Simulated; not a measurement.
**CaS: energy along a strain**

CaS, Fm-3m, a = 5.686 Å (as given, not relaxed at this level: -1.6 GPa). The program: PBEsol, PAW, 420 eV, Γ-centred 8×8×8 mesh on 2 atoms, Gaussian smearing 0.05 eV; no spin polarisation. Cell vectors (Å): 0.000 2.843 2.843; 2.843 0.000 2.843; 2.843 2.843 0.000. The cell is strained by x per cent times the pattern (1 0 0 0 0 0) in the order xx yy zz yz xz xy (engineering shears), with fractional coordinates held. y is the free energy over the start, V0 = 22.979 Å³/atom.

```tsv
x (%)	y (meV/atom)
-6.00	27.04
-4.50	11.04
-3.00	1.94
-1.50	?
0.00	0.00
1.50	5.34
3.00	13.89
4.50	25.04
5.25	31.42
6.00	38.26
```

Question: Fit y = c1 x + c2 x² + c3 x³ to the other rows, get the stiffness along the pattern, and predict the missing energy.

Answer: Least squares on the rows shown. y = 2.3395 x + 0.90150 x² − 0.039045 x³. The clamped-ion stiffness p·C·p = 2 × 9.015 eV × 160.2 / 22.979 Å³ = 126 GPa, which is C11 in these axes (second derivative at the start, which stands under stress). At x = -1.50 the fit asked for gives -1.35 meV/atom. The run gave -1.41 meV/atom, so the fit is 0.06 meV/atom too high, within the rms miss on the fitted rows (0.18 meV/atom).

Cost: 10 runs of about 0.57 core-minutes in all, on Arm Neoverse N1 (shared hosts).